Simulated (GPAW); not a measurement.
TaO3:

```
CELL_PARAMETERS angstrom
3.96034 0.00000 0.00000
0.00000 3.96034 0.00000
0.00000 0.00000 3.96034
ATOMIC_POSITIONS crystal
Ta 0.50000 0.50000 0.50000
O 0.50000 0.00000 0.50000
O 0.50000 0.50000 0.00000
O 0.00000 0.50000 0.50000
```

The cell comes from a database or a generator and needn't be the stable form of this composition.

Base run:

```yaml
Program: GPAW 26.7.0
Functional: LDA
Potentials_or_basis: the program's PAW data sets (release 1.2.1) made for this functional
Cutoff: 800 eV
Basis: pw
k_mesh: 7 × 7 × 7
Occupations: fermi-dirac, width 0.05 eV
Spin: no spin polarisation
```

Its results: pressure -10.2 GPa.

Q: The run is repeated on the same cell with these changes: cutoff from 800 eV to 600 eV; k mesh from 7 × 7 × 7 to 6 × 6 × 6. What comes out?

A: Pressure -14.8 GPa.

Caveats: an odd number of electrons without spin polarisation forces a metal; a magnetic or distorted state may lie lower; the cutoff is short for stress and forces, so pressures can be off by a GPa or more (some runs).

Wall-clock times with 4 atoms in the input: LDA single point, 25 s; LDA band structure, 2.1 min. They ran on one thread of Intel Xeon Platinum 8259CL (Skylake/Cascade Lake). The times give a sense of scale, and aren't a controlled comparison. The hosts were shared, so the times are rough.
